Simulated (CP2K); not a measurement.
Runs of CP2K 2026.2 on CoO. It takes space group Fm-3m (No. 225, cubic). The conventional cell has a = 4.263 Å, b = 4.263 Å, c = 4.263 Å, α = 90.00°, β = 90.00°, γ = 90.00°. Around Co (site symmetry m-3m) lie 6 O at 2.13 Å. O (site symmetry m-3m) has 6 Co at 2.13 Å as nearest neighbours. 

```csv
level,cutoff radius of the dispersion sum (A),cutoff of the non-local correlation (Ry),pressure (GPa),moment (μB)
PBE+D4,20,-,-3.5,2.99
PBE+rVV10,-,300,(a),2.99
PBE+D3(BJ)+ATM,20,-,-4.0,2.99
PBE,-,-,-0.3,2.99
PBE+D3,20,-,-3.9,2.99
PBE+D2,20,-,(b),2.99
PBE+D3(BJ),20,-,-4.6,2.99
```

Alike in all rows: task single point; potentials or basis POTENTIAL_UZH Co GTH-PBE-q17, O GTH-PBE-q6; TZVP-MOLOPT-PBE-GTH basis; spin collinear, ferromagnetic start; cell as given; k mesh 11 × 11 × 11; smearing fermi-dirac 0.05 eV.

Q: Fill in the values left out.

A: (a) -2.7; (b) -1.0.

Caveats: the basis of atomic orbitals isn't converged, which shifts pressures, moduli and gaps; a cell with one magnetic atom can't hold antiferromagnetic order, which such compounds often take.

Run times: 7 timed runs behind this (inputs of 2 atoms) took 3.3 to 4.9 min of wall time each (median 3.4 min), on one thread of Arm Neoverse V1. Among them: PBE single point, 3.3 min; PBE+D3 single point, 3.5 min. Each time covers all that its run computed. The hosts were shared, so the times are rough.
